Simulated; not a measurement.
## LiPb: do energies and stresses tell the same story?

All numbers below come from an electronic-structure code, DFT PBE, scalar-relativistic, plane waves, PAW.

Plane waves to 420 eV, a k mesh through Γ of 12×12×12 on the computed 2-atom cell and Gaussian smearing (0.10 eV); no spin polarisation.

Relaxed cell: Pm-3m, a = 3.575 Å, b = 3.575 Å, c = 3.575 Å, α = 90.00°, β = 90.00°, γ = 90.00°, 2 atoms in the primitive cell. Whether it is the stable form of this composition wasn't checked.

Energies at zero smearing and pressures from the stress tensor, at volumes with shape and atoms relaxed:
| V (Å³/atom) | E − E(first) (meV/atom) | P (GPa) |
| --- | --- | --- |
| 20.105 | 0.00 | 5.45 |
| 20.790 | -19.58 | 3.74 |
| 21.476 | -32.33 | 2.28 |
| 22.161 | -39.30 | 1.05 |
| 22.847 | -41.41 | 0.00 |
| 23.532 | -39.39 | -0.89 |
| 24.217 | -33.85 | -1.66 |
| 25.131 | -21.86 | -2.51 |

**Question.** Check P = −dE/dV between neighbouring volumes, and get the bulk modulus from the pressures alone.

**Answer.** With 1 eV/Å³ = 160.2 GPa:
```csv
middle V (Å³/atom),−ΔE/ΔV (GPa),mean P (GPa)
20.448,4.578,4.596
21.133,2.979,3.011
21.818,1.630,1.665
22.504,0.493,0.524
23.189,-0.472,-0.448
23.875,-1.294,-1.276
24.674,-2.103,-2.082
```

The two differ by 0.04 GPa at most. The mean of two end pressures misses the average over a step by about ΔV² P″/12, up to 0.02 GPa here; with that taken off 0.02 GPa remains. Around V = 22.847 Å³/atom, the two neighbours give B = −V ΔP/ΔV = 22.847 × 1.94 / 1.371 = 32.4 GPa, against B0 = 32.3 GPa from the Birch–Murnaghan fit of the energies.

Spin–orbit coupling is left out, which can shift energies with elements as heavy as these.

Wall time of the runs with 2 atoms in the input, where recorded: PBE cell relaxation, 8.7 s on one thread of AMD EPYC 9R45 (Zen 5); PBE fixed-volume relaxation (7 runs), 9.3 to 13 s each on one thread (processor not recorded); PBE single point, 12 s on one thread of AMD EPYC 9R45 (Zen 5). This isn't a like-for-like benchmark. Some hosts were shared, and the program was a development build.
